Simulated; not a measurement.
# Nb2O5 (C2/m): the band gap by level of theory

All numbers come from a plane-wave code. The values are computed, non-magnetic, and not measurements.

The cell is Nb2O5 (C2/m) from a database of computed structures; cell and atoms were relaxed with r2SCAN. It is monoclinic, C2/m (No. 12); a = 12.895 Å, b = 3.824 Å, c = 3.983 Å, β = 90.7° in the conventional setting, 14.03 Å³ an atom. Nb has 6 O at 1.77–2.21 Å; O has 2 Nb at 1.77–2.21 Å; O has 2 Nb at 1.90 Å; O has 3 Nb at 1.99–2.20 Å.

```xyz
7
Lattice="6.4473 -1.9119 0.0077 6.4473 1.9119 0.0077 -0.0536 0.0000 3.9823" Properties=species:S:1:pos:R:3 pbc="T T T"
Nb   10.9575    0.0000    3.7305
Nb    1.8836    0.0000    0.2671
O    10.9500    0.0000    1.9561
O     1.8910    0.0000    2.0415
O     0.0000    0.0000    0.0000
O     8.8299    0.0000    0.0264
O     4.0112    0.0000    3.9712
```

Band edges at fixed r2SCAN geometry:

| level | k mesh | gap (eV) | kind | edges | least direct gap (eV) | rough cost |
| --- | --- | --- | --- | --- | --- | --- |
| PBE | 8×8×6 | 2.33 | indirect | L₂ → Y₂ | 2.96 | 40 core-seconds |
| PBE+SOC | 8×8×6 | 2.33 | indirect | L₂ → Y₂ | 2.96 | 4 core-minutes |
| r2SCAN | 8×8×6 | 2.73 | indirect | L₂ → Y₂ | 3.36 | 60 core-seconds |
| HSE06 | 4×4×4 | 3.72 | indirect | L₂ → Y₂ | 4.43 | 6 core-minutes |
| PBE0 | 4×4×4 | 4.48 | indirect | L₂ → Y₂ | 5.20 | 6 core-minutes |

PBE: smearing of 0.02 eV; the others have fixed occupations.
Wave cutoffs: 420 eV, 500 eV (r2SCAN).
Costs come from shared machines and give only the order; PBE's includes the band path. The runs had 4 threads of Arm Neoverse V1, on a shared host.

HSE06 gives an indirect gap of 3.72 eV, from L₂ to Y₂; the least direct gap is 4.43 eV at L₂. Spin-orbit coupling changes the PBE gap by -0.002 eV, to 2.33 eV.

r2SCAN covers 29 % of the step from PBE to HSE06, while HSE06 needs about 5 times r2SCAN's rough cost (on a coarser mesh). Spin-orbit coupling moves the least or the direct gap by up to 0.01 eV, so it can be left out where a tenth of an eV counts. All these functionals give a gap of the same kind, indirect.

On the PBEsol cell (a = 12.868 Å, b = 3.820 Å, c = 3.958 Å, β = 90.7°), with PBEsol: All optical modes at Γ are real, from 119 to 812 cm⁻¹ without the longitudinal term; this says nothing of other wave vectors. With the long-range field the highest mode reaches 971 cm⁻¹. The clamped-ion dielectric constant comes out as a tensor with principal values 5.09, 5.12, 5.54. With the ions relaxed, ε⁰ is a tensor with principal values 14.4, 30.0, 30.2. Born charges, averaged over directions: Nb +7.07, O -3.02 to -2.59 e.

Only the levels marked +SOC include spin-orbit coupling.
